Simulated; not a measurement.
Fe2O3 (C2/c)

Computed with an electronic-structure code (plane waves, PAW): LDA+U, U_eff = 3.0 eV (Dudarev form) on Fe d, fully localised double counting, collinear spin, scalar-relativistic, 420 eV, PAW set soft_2 (made for PBE), 5×5×4 mesh, Gaussian smearing of 0.05 eV.

```
CELL_PARAMETERS angstrom
4.36156 -2.51777 0.00000
4.36156 2.51777 0.00000
-2.90626 0.00000 4.58386
ATOMIC_POSITIONS crystal
Fe 0.35527 0.85527 0.56581
Fe 0.14473 0.64473 0.93419
Fe 0.64473 0.14473 0.43419
Fe 0.85527 0.35527 0.06581
O 0.55900 0.44100 0.25000
O 0.44100 0.55900 0.75000
O 0.94500 0.75700 0.25200
O 0.24300 0.05500 0.24800
O 0.05500 0.24300 0.74800
O 0.75700 0.94500 0.75200
```

The structure is that of a measured cell (COD), unrelaxed.

Cell and atoms stay fixed. Atoms count from 1 in the text and from 0 in parts of the program's output.

Two runs on this cell converged from different starts. The ends of their outputs, energies left out (λ are the eigenvalues of a shell's occupation matrix):

Run A:

```
Magnetization: 19.9982 μB (59.9991 up, 40.0009 down)
Absolute magnetization: 19.9982 μB (∫|ρ↑−ρ↓|, with the PAW one-centre terms)
Per-site moments (μB) at R_I (Å): [(3.83264, 0.79560), (3.83264, 0.79560), (3.83264, 0.79560), (3.83264, 0.79560), (0.43134, 0.79889), (0.43134, 0.79889), (0.43382, 0.79560), (0.43382, 0.79560), (0.43382, 0.79560), (0.43382, 0.79560)]
Entropy (-TS):   -0.000146 eV (-0.015 meV/atom)
Fermi energy:    11.223937 eV
--- Forces (eV/Å), atoms counted from 1 ---
  atom   1  Fe     0.14224468    -0.07567878    -0.11391381
  atom   2  Fe    -0.14224468    -0.07567878     0.11391381
  atom   3  Fe    -0.14224468     0.07567878     0.11391381
  atom   4  Fe     0.14224468     0.07567878    -0.11391381
  atom   5  O      0.00000000     0.31682217     0.00000000
  atom   6  O      0.00000000    -0.31682217     0.00000000
  atom   7  O     -0.30505149    -0.34130804    -0.29864823
  atom   8  O      0.30505149    -0.34130804     0.29864823
  atom   9  O      0.30505149     0.34130804     0.29864823
  atom  10  O     -0.30505149     0.34130804    -0.29864823
--- Stress (GPa, compression-positive) ---
        0.707837       0.000000      -0.998476
        0.000000       1.137984       0.000000
       -0.998476       0.000000      -1.944203
  P = ⅓ Tr σ = -0.0328 GPa (-0.328 kbar)
--- Löwdin populations: 10 sites ---
  site symbol       q [e]    m [muB]
     0     Fe     14.4331     4.0616
     1     Fe     14.4331     4.0616
     2     Fe     14.4331     4.0616
     3     Fe     14.4331     4.0616
     4      O      6.9472     0.6027
     5      O      6.9472     0.6027
     6      O      6.9453     0.6073
     7      O      6.9453     0.6073
     8      O      6.9453     0.6073
     9      O      6.9453     0.6073
--- Occupation matrices: 4 shells (run DFT+U table (all-electron-ortho-atomic); ε = 2.00e-2, under-converged) ---
  Fe0 d_3D up     Tr n = 4.9842  λ = 0.995 0.995 0.998 0.998 0.998
  Fe0 d_3D dn     Tr n = 0.8658  λ = 0.097 0.101 0.112 0.277 0.279
  Fe1 d_3D up     Tr n = 4.9842  λ = 0.995 0.995 0.998 0.998 0.998
  Fe1 d_3D dn     Tr n = 0.8658  λ = 0.097 0.101 0.112 0.277 0.279
  Fe2 d_3D up     Tr n = 4.9842  λ = 0.995 0.995 0.998 0.998 0.998
  Fe2 d_3D dn     Tr n = 0.8658  λ = 0.097 0.101 0.112 0.277 0.279
  Fe3 d_3D up     Tr n = 4.9842  λ = 0.995 0.995 0.998 0.998 0.998
  Fe3 d_3D dn     Tr n = 0.8658  λ = 0.097 0.101 0.112 0.277 0.279
```

Run B:

```
Magnetization: 12.3050 μB (56.1525 up, 43.8475 down)
Absolute magnetization: 12.9383 μB (∫|ρ↑−ρ↓|, with the PAW one-centre terms)
Per-site moments (μB) at R_I (Å): [(2.77615, 0.79560), (2.77615, 0.79560), (2.77615, 0.79560), (2.77615, 0.79560), (-0.02819, 0.79889), (-0.02819, 0.79889), (-0.04522, 0.79560), (-0.04522, 0.79560), (-0.04522, 0.79560), (-0.04522, 0.79560)]
Entropy (-TS):   -0.004942 eV (-0.494 meV/atom)
Fermi energy:    10.730570 eV
--- Forces (eV/Å), atoms counted from 1 ---
  atom   1  Fe    -0.08982622    -0.09230702    -1.12210670
  atom   2  Fe     0.08982622    -0.09230702     1.12210670
  atom   3  Fe     0.08982622     0.09230702     1.12210670
  atom   4  Fe    -0.08982622     0.09230702    -1.12210670
  atom   5  O      0.00000000     0.58604082     0.00000000
  atom   6  O      0.00000000    -0.58604082     0.00000000
  atom   7  O     -0.10217978    -0.30887049    -0.16356173
  atom   8  O      0.10217978    -0.30887049     0.16356173
  atom   9  O      0.10217978     0.30887049     0.16356173
  atom  10  O     -0.10217978     0.30887049    -0.16356173
--- Stress (GPa, compression-positive) ---
      -12.930656       0.000000      -1.576090
        0.000000     -14.464247       0.000000
       -1.576107       0.000000     -15.749441
  P = ⅓ Tr σ = -14.3814 GPa (-143.814 kbar)
--- Löwdin populations: 10 sites ---
  site symbol       q [e]    m [muB]
     0     Fe     14.7316     3.0529
     1     Fe     14.7316     3.0529
     2     Fe     14.7316     3.0529
     3     Fe     14.7316     3.0529
     4      O      6.7818     0.0180
     5      O      6.7818     0.0180
     6      O      6.7621    -0.0057
     7      O      6.7621    -0.0057
     8      O      6.7621    -0.0057
     9      O      6.7621    -0.0057
--- Occupation matrices: 4 shells (run DFT+U table (all-electron-ortho-atomic); ε = 5.25e-3) ---
  Fe0 d_3D up     Tr n = 4.6127  λ = 0.772 0.877 0.980 0.992 0.992
  Fe0 d_3D dn     Tr n = 1.5496  λ = 0.078 0.090 0.211 0.232 0.939
  Fe1 d_3D up     Tr n = 4.6127  λ = 0.772 0.877 0.980 0.992 0.992
  Fe1 d_3D dn     Tr n = 1.5496  λ = 0.078 0.090 0.211 0.232 0.939
  Fe2 d_3D up     Tr n = 4.6127  λ = 0.772 0.877 0.980 0.992 0.992
  Fe2 d_3D dn     Tr n = 1.5496  λ = 0.078 0.090 0.211 0.232 0.939
  Fe3 d_3D up     Tr n = 4.6127  λ = 0.772 0.877 0.980 0.992 0.992
  Fe3 d_3D dn     Tr n = 1.5496  λ = 0.078 0.090 0.211 0.232 0.939
```

Which run lies higher in energy, by how much, and why?

Run B, by 122.2 meV/atom. Run B has no gap on the mesh (a metal); run A has 5 d electrons in filled orbitals, 5 of them unpaired, the high-spin filling, a gap of 0.12 eV (close to the smearing width). Flag on run A: occupations loosely converged. The shells hold 6.16 electrons in run B and 5.85 in run A. With J = 0 the Hubbard energy is (U/2) Σ λ(1 − λ), a penalty on fractional natural occupations. The sums Σ λ(1 − λ) over the cell's shells are 2.78 for run A and 3.50 for run B, which at U/2 = 1.50 eV give 4.17 and 5.25 eV per cell. Of the difference of 1.22 eV per cell, the Hubbard term gives 1.08 eV and all other terms 0.14 eV, so most of it is the Hubbard term. The other terms are taken on each state's own density, so they aren't the result of a run without U.

No start opposed the Fe moments among themselves, so such orders weren't tried.

In the lower state the fixed cell carries forces up to 0.55 eV/Å; relaxing would change energies and could change the order of close states.

Run B started from: random orbitals: single harmonics, lower spin (3+2 electrons), moments Fe1 1.00; Fe2 1.00; Fe3 1.00; Fe4 1.00 μB, occupations held for 5 iterations. Run A started from: typed shells with each spin channel wholly full or empty (5+0 electrons), moments Fe1 5.00; Fe2 5.00; Fe3 5.00; Fe4 5.00 μB, occupations held until the density converged. At this level the cell was started in 7 ways. Run A holds the lowest state found for this cell, which doesn't make it the ground state. For metallic states the mesh is coarse, so energy differences carry some meV/atom. U wasn't fitted or computed for this material, so the results show what this U gives and needn't match the real solid. The program marks an occupation table as loosely converged. A gap on the mesh alone may shrink between mesh points.

Timing: 11 timed runs behind this (inputs of 10 atoms) needed 13 s to 5.9 min of wall time each (median 22 s), on 8 threads of Arm Neoverse N1. Launch command: `dft run input.yaml --threads 8 --pin off --max-ram 12288MiB --backend cpu --events-out ev --progress --plain --runs-dir out`. The hosts were shared, so the times are rough. The program was a development build.
